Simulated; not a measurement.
Write the native input for the program that does the following.

| Property | Result |
| --- | --- |
| Task | band structure |
| Functional | LDA |
| Potentials or basis | built-in PAW |
| Cutoff | 420 eV (not typed: the program's choice for these potentials) |
| k mesh | 8 × 8 × 8 |
| Occupations | fermi-dirac, width 0.05 eV |
| Spin | no spin polarisation |
| Path | [["G", "L", "B1"], ["B", "Z", "G", "X"], ["Q", "F", "P1", "Z"], ["L", "P"]] |
| Points for each segment of the path | 14 |

The system is InGaP2.

```
CELL_PARAMETERS angstrom
2.02737 1.17050 6.63434
-2.02737 1.17050 6.63434
0.00000 -2.34101 6.63434
ATOMIC_POSITIONS crystal
In 0.49975 0.49975 0.49975
Ga 0.99978 0.99978 0.99978
P 0.37004 0.37004 0.37004
P 0.88043 0.88043 0.88043
```

The cell comes from a database or a generator and needn't be the stable form of this composition.

These files were run (other wordings do the same):

input.yaml

```yaml
crystal:
  lattice:
    - [2.0273717651, 1.1705036343, 6.6343427726]
    - [-2.0273717651, 1.1705036343, 6.6343427726]
    - [0.0, -2.3410072687, 6.6343427726]
  atoms:
    - { symbol: In, position: [0.499753, 0.499753, 0.499753] }
    - { symbol: Ga, position: [0.999781, 0.999781, 0.999781] }
    - { symbol: P, position: [0.370042, 0.370042, 0.370042] }
    - { symbol: P, position: [0.880425, 0.880425, 0.880425] }
hamiltonian:
  xc: lda
  pseudopotentials: { kind: paw }
kpoints:
  mp_grid: { grid: [8, 8, 8] }
  band_path:
    path:
      - [[0.0, 0.0, 0.0], [0.5, 0.0, 0.0], [0.5, 0.1874185951, -0.1874185951]]
      - [[0.8125814049, 0.5, 0.1874185951], [0.5, 0.5, 0.5], [0.0, 0.0, 0.0], [0.3437092976, 0.0, -0.3437092976]]
      - [[0.6562907024, 0.3437092976, 0.0], [0.5, 0.5, 0.0], [0.6562907024, 0.6562907024, 0.1874185951], [0.5, 0.5, 0.5]]
      - [[0.5, 0.0, 0.0], [0.8125814049, 0.3437092976, 0.3437092976]]
    npoints: 14
scf:
  occupations: { method: fermi_dirac, width: 0.05 }
  n_extra_bands: 10
output:
  forces: true
  stress: true
  eigenvalues: true
  fatbands: true
```

Potentials or basis: built-in PAW.

Command:

```sh
$ dft run input.yaml --threads 2 --pin off --max-ram 5632MiB --backend cpu --events-out ev --progress --plain --runs-dir out
```

It gave:

The pressure is -4.4 GPa and the largest force is 0.070 eV/Å. The band gap on the k mesh is 0.36 eV, direct and the band gap along the path is 0.36 eV, direct.

Caveat: spin-orbit coupling is left out, which moves the levels of the heavy elements; the PAW data sets come from PBE, with cores solved anew for the run's functional, which leaves a small shift of forces and pressure.

Wall time 20 s on 2 threads of Intel(R) Xeon(R) Processor @ 2.70GHz (shared host), peak memory 0.48 GiB.
